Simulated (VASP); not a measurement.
# NaCoO2 (R-3m) in VASP: a series of runs

Aim: see how the results for NaCoO2 move with the level of theory and the settings. Levels: revPBE, BLYP. Tasks: band structure.

Everything below comes from runs of VASP 6.6.1. Logs are shortened: lines on timing, memory, paths and dates and some standing lists are left out, and cuts for length are marked.

## (1) The structure

Symmetry: R-3m, No. 166, trigonal system. Conventional cell: a = 2.881 Å, b = 2.881 Å, c = 15.440 Å, α = 90.00°, β = 90.00°, γ = 120.00°. Co (site symmetry -3m) has 6 O at 1.93 Å as nearest neighbours. Around Na (site symmetry -3m) lie 6 O at 2.30 Å. O (site symmetry 3m) has 3 Co at 1.93 Å as nearest neighbours.

The cell is a database's computed one.

## (2) Band structure, revPBE, collinear spin, ferromagnetic start

The input, INCAR:

```
ALGO = Fast ; EDIFF = 1E-6
ENCUT = 520 ; GGA = RE
ISIF = 2 ; ISMEAR = -1
ISPIN = 2 ; LASPH = T
LCHARG = F ; LMAXMIX = 4
LORBIT = 11 ; LREAL = F
LWAVE = F ; MAGMOM = 2 0 0 0
NELM = 100 ; PREC = Accurate
SIGMA = 0.05
```

The input, KPOINTS:

```
k-points
0
Gamma
  11 11 11
```

The input, POSCAR:

```
NaCoO2
1.0
    1.4406845822      0.8317796313      5.1466551420
   -1.4406845822      0.8317796313      5.1466551420
    0.0000000000     -1.6635592627      5.1466551420
Co Na O
1 1 2
Direct
    0.5000000000      0.5000000000      0.5000000000
    0.0000000000      0.0000000000      0.0000000000
    0.7694070600      0.7694070600      0.7694070600
    0.2305929400      0.2305929400      0.2305929400
```

The input, KPOINTS_OPT:

```
path GLB1,BZGX,QFP1Z,LP
10
line-mode
reciprocal
 0.0000000000  0.0000000000  0.0000000000  G
 0.5000000000  0.0000000000  0.0000000000  L

 0.5000000000  0.0000000000  0.0000000000  L
 0.5000000000  0.1840797294 -0.1840797294  B1

 0.8159202706  0.5000000000  0.1840797294  B
 0.5000000000  0.5000000000  0.5000000000  Z

 0.5000000000  0.5000000000  0.5000000000  Z
 0.0000000000  0.0000000000  0.0000000000  G

 0.0000000000  0.0000000000  0.0000000000  G
 0.3420398647  0.0000000000 -0.3420398647  X

 0.6579601353  0.3420398647  0.0000000000  Q
 0.5000000000  0.5000000000  0.0000000000  F

 0.5000000000  0.5000000000  0.0000000000  F
 0.6579601353  0.6579601353  0.1840797294  P1

 0.6579601353  0.6579601353  0.1840797294  P1
 0.5000000000  0.5000000000  0.5000000000  Z

 0.5000000000  0.0000000000  0.0000000000  L
 0.8159202706  0.3420398647  0.3420398647  P
```

Potentials or basis: VASP PAW PBE potentials, release 64 (Co, Na_pv, O).

On the command line:

```sh
$ cat potpaw_PBE.64/Co/POTCAR potpaw_PBE.64/Na_pv/POTCAR potpaw_PBE.64/O/POTCAR > POTCAR
$ mpirun -np 1 vasp_std > vasp.out
```

OUTCAR:

```text
EDIFF = 1E-6
   ENCUT = 520
   GGA = RE
   ISIF = 2
   ISMEAR = -1
   ISPIN = 2
   LASPH = T
   LORBIT = 11
   LREAL = F
   NELM = 100
   PREC = Accurate

 ion  position               nearest neighbor table
   1  0.500  0.500  0.500-   4 1.93   3 1.93   4 1.93   4 1.93   3 1.93   3 1.93
   2  0.000  0.000  0.000-   3 2.30   4 2.30   3 2.30   3 2.30   4 2.30   4 2.30
   3  0.769  0.769  0.769-   1 1.93   1 1.93   1 1.93   2 2.30   2 2.30   2 2.30
   4  0.231  0.231  0.231-   1 1.93   1 1.93   1 1.93   2 2.30   2 2.30   2 2.30

  LATTYP: Found a trigonal (rhomboedric) cell.
 ALAT       =     5.4088343080
 COS(alpha) =     0.8581071678

  Lattice vectors:

 A1 = (   1.4406845822,   0.8317796313,   5.1466551420)
 A2 = (  -1.4406845822,   0.8317796313,   5.1466551420)
 A3 = (   0.0000000000,  -1.6635592627,   5.1466551420)

Analysis of symmetry for initial positions (statically):
=====================================================================
 Subroutine PRICEL returns:
 Original cell was already a primitive cell.

 Routine SETGRP: Setting up the symmetry group for a
 trigonal (rhombohedral) supercell.

 Subroutine GETGRP returns: Found 12 space group operations
 (whereof 12 operations were pure point group operations)
 out of a pool of 12 trial point group operations.

The static configuration has the point symmetry D_3d.

Analysis of symmetry for dynamics (positions and initial velocities):
=====================================================================
 Subroutine PRICEL returns:
 Original cell was already a primitive cell.

 Routine SETGRP: Setting up the symmetry group for a
 trigonal (rhombohedral) supercell.

 Subroutine GETGRP returns: Found 12 space group operations
 (whereof 12 operations were pure point group operations)
 out of a pool of 12 trial point group operations.

The dynamic configuration has the point symmetry D_3d.

Analysis of structural, dynamic, and magnetic symmetry:
=====================================================================
 Subroutine PRICEL returns:
 Original cell was already a primitive cell.

 Routine SETGRP: Setting up the symmetry group for a
 trigonal (rhombohedral) supercell.

 Subroutine GETGRP returns: Found 12 space group operations
 (whereof 12 operations were pure point group operations)
 out of a pool of 12 trial point group operations.

The overall configuration has the point symmetry D_3d.

 Subroutine INISYM returns: Found 12 space group operations
 (whereof 12 operations are pure point group operations),
 and found     1 'primitive' translations

----------------------------------------------------------------------------------------

                                     Primitive cell

  volume of cell :      37.0044

  direct lattice vectors                    reciprocal lattice vectors
     1.440684582  0.831779631  5.146655142     0.347057230  0.200373585  0.064766984
    -1.440684582  0.831779631  5.146655142    -0.347057230  0.200373585  0.064766984
     0.000000000 -1.663559263  5.146655142     0.000000000 -0.400747170  0.064766984

  length of vectors
     5.408834308  5.408834308  5.408834308     0.405947111  0.405947111  0.405947111

  position of ions in fractional coordinates (direct lattice)
     0.500000000  0.500000000  0.500000000
     0.000000000  0.000000000  0.000000000
     0.769407060  0.769407060  0.769407060
     0.230592940  0.230592940  0.230592940

  ion indices of the primitive-cell ions
   primitive index   ion index
                 1           1
                 2           2
                 3           3
                 4           4

----------------------------------------------------------------------------------------

 KPOINTS: k-points

Automatic generation of k-mesh.
 Grid dimensions read from file:
 generate k-points for:   11   11   11

 Generating k-lattice:

  Cartesian coordinates                     Fractional coordinates (reciprocal lattice)
     0.031550657  0.018215780  0.005887908     0.090909091  0.000000000 -0.000000000
    -0.031550657  0.018215780  0.005887908     0.000000000  0.090909091 -0.000000000
     0.000000000 -0.036431561  0.005887908     0.000000000  0.000000000  0.090909091

  Length of vectors
     0.036904283  0.036904283  0.036904283

  Shift w.r.t. Gamma in fractional coordinates (k-lattice)
     0.000000000  0.000000000  0.000000000

 Subroutine IBZKPT returns following result:
 ===========================================

 Found    146 irreducible k-points:

 Following reciprocal coordinates:
            Coordinates               Weight
  0.000000  0.000000  0.000000      1.000000
  0.090909  0.000000 -0.000000      6.000000
  0.181818  0.000000 -0.000000      6.000000
  0.272727  0.000000  0.000000      6.000000
  0.363636  0.000000  0.000000      6.000000
  0.454545 -0.000000 -0.000000      6.000000
[... 16 lines left out ...]
 -0.272727  0.181818 -0.000000     12.000000
 -0.181818  0.181818  0.000000      6.000000
 [... further k-points ...]
   k-points           NKPTS =    146   k-points in BZ     NKDIM =    146   number of bands    NBANDS=     19
   number of dos      NEDOS =    301   number of ions     NIONS =      4
   total plane-waves  NPLWV =  64000
   dimension x,y,z NGX =    40 NGY =   40 NGZ =   40
   dimension x,y,z NGXF=    80 NGYF=   80 NGZF=   80
   ions per type =               1   1   2
   NGX,Y,Z   is equivalent  to a cutoff of  12.29, 12.29, 12.29 a.u.
   NGXF,Y,Z  is equivalent  to a cutoff of  24.59, 24.59, 24.59 a.u.
 SYSTEM =  unknown system
   PREC   = accura    normal or accurate (medium, high low for compatibility)
   ISTART =      0    job   : 0-new  1-cont  2-samecut
   ICHARG =      2    charge: 1-file 2-atom 10-const
   ISPIN  =      2    spin polarized calculation?
   LNONCOLLINEAR =      F non collinear calculations
   LSORBIT =      F    spin-orbit coupling
   LASPH  =      T    aspherical Exc in radial PAW
   ENCUT  =  520.0 eV  38.22 Ry    6.18 a.u.  10.06 10.06 10.06*2*pi/ulx,y,z
   NELM   =    100;   NELMIN=  2; NELMDL= -5     # of ELM steps
   EDIFF  = 0.1E-05   stopping-criterion for ELM
   LREAL  =      F    real-space projection
   EDIFFG = 0.1E-04   stopping-criterion for IOM
   NSW    =      0    number of steps for IOM
   IBRION =     -1    ionic relax: 0-MD 1-quasi-New 2-CG
   NFREE  =      0    steps in history (QN), initial steepest desc. (CG)
   ISIF   =      2    stress and relaxation
   ISYM   =      2    0-nonsym 1-usesym 2-fastsym
   POTIM  = 0.5000    time-step for ionic-motion
   TEBEG  =    0.0;   TEEND  =   0.0 temperature during run
   PSTRESS=    0.0 pullay stress
   NELECT =      28.0000    total number of electrons
   NUPDOWN=      -1.0000    fix difference up-down
   EMIN   =  10.00;   EMAX   =-10.00  energy-range for DOS
   EFERMI =   0.00;   METHOD = LEGACY
   ISMEAR =    -1;   SIGMA  =   0.05  broadening in eV -4-tet -1-fermi 0-gaus
   EFERMI_NEDOS =   21; number of points for ismear=-14 and -15
   IALGO  =     68    algorithm
   IMIX   =      4    mixing-type and parameters
     AMIX     =   0.40;   BMIX     =  1.00
     AMIX_MAG =   1.60;   BMIX_MAG =  1.00
  volume/ion in A,a.u.               =       9.25        62.43
  Fermi-wavevector in a.u.,A,eV,Ry     =   1.491797  2.819087 30.279190  2.225458
  Thomas-Fermi vector in A             =   2.604406
   LORBIT       =     11    0 simple, 1 ext, 2 COOP (PROOUT), +10 PAW based schemes
   GGA     = RE    functional components
   LHFCALC =     F    Hartree Fock is set to
   AEXX    =    0.0000 exact exchange contribution
   IVDW    =     0    specifies the selected vdW correction
   LEPSILON=     F    determine dielectric tensor
   LRPA    =     F    only Hartree local field effects (RPA)
 spin polarized calculation
 RMM-DIIS sequential band-by-band and
  energy-cutoff  :      520.00
  volume of cell :       37.00
 maximum number of plane-waves:      1021
   NGX = 21   NGY = 21   NGZ = 21

 number of electron      28.0000008 magnetization       0.0001299

 number of electron      28.0000008 magnetization      -0.0002432

 Free energy of the ion-electron system (eV)
  ---------------------------------------------------
  ext. energy  EPLUGINS =         0.00000000
  ---------------------------------------------------
  free energy    TOTEN  =       -22.12198028 eV

  energy without entropy =      -22.12197739  energy(sigma->0) =      -22.12197884

 E-fermi :   6.6094     XC(G=0): -11.4281

 val. band max:        6.0642046965   @ k =  -0.4545   0.3636   0.3636
 cond. band min:       7.0864737823   @ k =  -0.4545   0.2727   0.2727
 fundamental gap:      1.0222690858
 Fermi energy:         6.6094499880

 spin component 1

 k-point     1 :       0.0000    0.0000    0.0000
  band No.  band energies     occupation
      1     -17.1822      1.00000
      2     -16.9848      1.00000
      3     -16.9848      1.00000
      4     -13.9237      1.00000
      5     -12.0276      1.00000
      6      -0.6079      1.00000
[... 505 lines left out ...]
      6       0.2495      1.00000
[... 11 lines left out ...]
     18      16.3729      0.00000
     19      18.0073      0.00000

 [... further k-points ...]

 spin component 2

 k-point     1 :       0.0000    0.0000    0.0000
  band No.  band energies     occupation
      1     -17.1822      1.00000
      2     -16.9848      1.00000
      3     -16.9848      1.00000
      4     -13.9236      1.00000
      5     -12.0275      1.00000
      6      -0.6078      1.00000
[... 505 lines left out ...]
      6       0.2495      1.00000
[... 11 lines left out ...]
     18      16.3726      0.00000
     19      18.0041      0.00000

 [... further k-points ...]

------------------------ aborting loop because EDIFF is reached ----------------------------------------

  FORCE on cell =-STRESS in cart. coord.  units (eV):
  Direction    XX          YY          ZZ          XY          YZ          ZX
  --------------------------------------------------------------------------------------
  -------------------------------------------------------------------------------------
  Total        2.7219617      2.7219617      2.1449003      0.0000000     -0.0000000      0.0000000
  in kB      117.8525790    117.8525790     92.8675924      0.0000000     -0.0000000      0.0000000
  external PRESSURE =     109.5242502 kB  Pullay stress =       0.0000000 kB

 VOLUME and BASIS-vectors are now :
 -----------------------------------------------------------------------------
  energy-cutoff  :      520.00
  volume of cell :       37.00
      direct lattice vectors                 reciprocal lattice vectors
     1.440684582  0.831779631  5.146655142     0.347057230  0.200373585  0.064766984
    -1.440684582  0.831779631  5.146655142    -0.347057230  0.200373585  0.064766984
     0.000000000 -1.663559263  5.146655142     0.000000000 -0.400747170  0.064766984

 POSITION                                       TOTAL-FORCE (eV/Angst)
 -----------------------------------------------------------------------------------
      0.00000     -0.00000      7.71998         0.000000      0.000000      0.000000
      0.00000      0.00000      0.00000        -0.000000      0.000000     -0.000000
      0.00000     -0.00000     11.87962        -0.000000      0.000000     -0.048764
      0.00000     -0.00000      3.56035        -0.000000     -0.000000      0.048764
 -----------------------------------------------------------------------------------
    total drift:                               -0.000000     -0.000000      0.000000

  FREE ENERGIE OF THE ION-ELECTRON SYSTEM (eV)
  ---------------------------------------------------
  free  energy   TOTEN  =       -22.1219802760 eV

  energy  without entropy=      -22.1219773942  energy(sigma->0) =      -22.12197884

 total charge

# of ion       s       p       d       tot
------------------------------------------
    1        0.418   0.629   7.295   8.342
    2        0.071   6.016   0.000   6.087
    3        1.561   3.464   0.000   5.026
    4        1.561   3.464   0.000   5.026
--------------------------------------------------
tot          3.611  13.573   7.295  24.479

 magnetization (x)

# of ion       s       p       d       tot
------------------------------------------
    1       -0.000  -0.000  -0.000  -0.000
    2        0.000  -0.000   0.000  -0.000
    3        0.000   0.000   0.000   0.000
    4        0.000   0.000   0.000   0.000
--------------------------------------------------
tot         -0.000   0.000  -0.000  -0.000
```

Wall time 24 min (1 thread of AMD EPYC 7R13 (Zen 3), shared host); peak memory 0.45 GiB.

Results:

| Item | Value |
| --- | --- |
| Free energy | -22.1220 eV |
| Pressure | 11.0 GPa |
| Largest force | 0.049 eV/Å |
| Band gap on the k mesh | 1.02 eV, indirect (least direct gap 1.11 eV) |
| Band gap along the path | 1.12 eV, indirect (least direct gap 1.22 eV) |
| Net moment | 0.00 μB per cell |
| Valence electrons inside the program's atomic spheres | Co 8.34; Na 6.09; O 5.03 |

Forces on the atoms (eV/Å):
```
Co   0.000  0.000  0.000
Na   0.000  0.000  0.000
O    0.000  0.000 -0.049
O    0.000  0.000  0.049
```

Levels at the corners of the path, in eV from the valence-band top:
Spin up:
| point | band 11 | band 12 | band 13 | band 14 | band 15 | band 16 | band 17 | band 18 |
| --- | --- | --- | --- | --- | --- | --- | --- | --- |
| Γ | -2.11 | -1.18 | -1.18 | -0.22 | 2.07 | 2.07 | 4.22 | 8.32 |
| L | -3.49 | -1.05 | -0.65 | -0.34 | 1.57 | 2.00 | 9.13 | 9.32 |
| L | -3.49 | -1.05 | -0.65 | -0.34 | 1.57 | 2.00 | 9.13 | 9.32 |
| B1 | -3.77 | -0.95 | -0.34 | -0.27 | 1.51 | 1.57 | 9.21 | 9.80 |
| B | -3.77 | -0.95 | -0.34 | -0.27 | 1.51 | 1.57 | 9.21 | 9.80 |
| Z | -2.17 | -1.18 | -1.18 | -0.10 | 2.11 | 2.11 | 5.99 | 7.24 |
| Z | -2.17 | -1.18 | -1.18 | -0.10 | 2.11 | 2.11 | 5.99 | 7.24 |
| Γ | -2.11 | -1.18 | -1.18 | -0.22 | 2.07 | 2.07 | 4.22 | 8.32 |
| Γ | -2.11 | -1.18 | -1.18 | -0.22 | 2.07 | 2.07 | 4.22 | 8.32 |
| X | -3.84 | -0.95 | -0.31 | -0.28 | 1.51 | 1.56 | 9.32 | 9.73 |
| Q | -3.84 | -0.95 | -0.31 | -0.28 | 1.51 | 1.56 | 9.32 | 9.73 |
| F | -3.17 | -1.17 | -0.65 | -0.36 | 1.70 | 2.00 | 7.69 | 9.62 |
| F | -3.17 | -1.17 | -0.65 | -0.36 | 1.70 | 2.00 | 7.69 | 9.62 |
| P1 | -3.21 | -1.14 | -0.64 | -0.35 | 1.63 | 2.00 | 7.90 | 9.76 |
| P1 | -3.21 | -1.14 | -0.64 | -0.35 | 1.63 | 2.00 | 7.90 | 9.76 |
| Z | -2.17 | -1.18 | -1.18 | -0.10 | 2.11 | 2.11 | 5.99 | 7.24 |
| L | -3.49 | -1.05 | -0.65 | -0.34 | 1.57 | 2.00 | 9.13 | 9.32 |
| P | -3.21 | -1.14 | -0.64 | -0.35 | 1.63 | 2.00 | 7.90 | 9.76 |
Spin down:
| point | band 12 | band 13 | band 14 | band 15 | band 16 | band 17 |
| --- | --- | --- | --- | --- | --- | --- |
| Γ | -1.18 | -1.18 | -0.23 | 2.07 | 2.07 | 4.22 |
| L | -1.05 | -0.65 | -0.34 | 1.57 | 2.00 | 9.13 |
| L | -1.05 | -0.65 | -0.34 | 1.57 | 2.00 | 9.13 |
| B1 | -0.95 | -0.34 | -0.27 | 1.51 | 1.57 | 9.21 |
| B | -0.95 | -0.34 | -0.27 | 1.51 | 1.57 | 9.21 |
| Z | -1.18 | -1.18 | -0.10 | 2.11 | 2.11 | 5.99 |
| Z | -1.18 | -1.18 | -0.10 | 2.11 | 2.11 | 5.99 |
| Γ | -1.18 | -1.18 | -0.23 | 2.07 | 2.07 | 4.22 |
| Γ | -1.18 | -1.18 | -0.23 | 2.07 | 2.07 | 4.22 |
| X | -0.95 | -0.31 | -0.28 | 1.51 | 1.56 | 9.32 |
| Q | -0.95 | -0.31 | -0.28 | 1.51 | 1.56 | 9.32 |
| F | -1.17 | -0.65 | -0.36 | 1.70 | 2.00 | 7.69 |
| F | -1.17 | -0.65 | -0.36 | 1.70 | 2.00 | 7.69 |
| P1 | -1.14 | -0.64 | -0.35 | 1.63 | 2.00 | 7.90 |
| P1 | -1.14 | -0.64 | -0.35 | 1.63 | 2.00 | 7.90 |
| Z | -1.18 | -1.18 | -0.10 | 2.11 | 2.11 | 5.99 |
| L | -1.05 | -0.65 | -0.34 | 1.57 | 2.00 | 9.13 |
| P | -1.14 | -0.64 | -0.35 | 1.63 | 2.00 | 7.90 |

Caveat: the starting moments collapsed, and a magnetic state may lie lower; the PAW data sets were made with another functional, which shifts forces and pressure a little. Expect the measured gap to be larger: semilocal functionals such as revPBE lack the derivative discontinuity.

(Continued in part 2 of 2.)
